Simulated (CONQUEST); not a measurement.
# Sr under changes of volume

One of the cells (56.319 Å³/atom); the others are scaled copies at fixed shape and fractional positions:

```
Sr
1.0
     4.30253    0.00000    0.00000
     0.00000    4.30253    0.00000
     0.00000    0.00000    6.08470
Sr
2
Direct
  0.00000 0.00000 0.00000
  0.50000 0.50000 0.50000
```

| Property | Result |
| --- | --- |
| Program | CONQUEST 1.3 |
| Functional | PBE |
| Potentials or basis | PseudoDojo NC PBE, DZP, grid of 48 × 48 × 60 points |
| k mesh | 6 × 6 × 5 |
| Occupations | fermi-dirac, width 0.05 eV |
| Spin | no spin polarisation |

| volume (Å³/atom) | energy over the lowest point (meV/atom) | pressure (GPa) |
| --- | --- | --- |
| 52.940 | 3.71 | 0.6 |
| 54.067 | ? | ? |
| 55.193 | 0.00 | 0.0 |
| 56.319 | 0.89 | -0.2 |
| 57.446 | 3.49 | -0.4 |
| 58.572 | 7.49 | -0.6 |
| 59.698 | 12.78 | -0.8 |

**Question.** What does the run at 54.067 Å³/atom give?

**Answer.** Energy over the lowest point 0.87 meV/atom; pressure 0.3 GPa.

Worked out: A Birch-Murnaghan fit of order 3 (a polynomial in V^(-2/3)) to the other rows has its minimum at 55.15 Å³/atom with B0 = V·E''(V) = 12.6 GPa and B' = 4.3. It gives 0.84 meV/atom at 54.067 Å³/atom, against the run's 0.87, and -dE/dV = 0.3 GPa, against 0.3.

Energies are extrapolated to zero smearing.

Caveats: the basis of atomic orbitals isn't converged, which shifts pressures, moduli and gaps; the run breaks the cell's symmetry a little.

Timing: 7 timed runs behind this (PBE equation of state) took 61 to 67 s of wall time each (median 64 s), on one thread of Intel Xeon Platinum 8175M (Skylake/Cascade Lake). Launch command: `Conquest`. The hosts were shared with other jobs, which can slow a run.
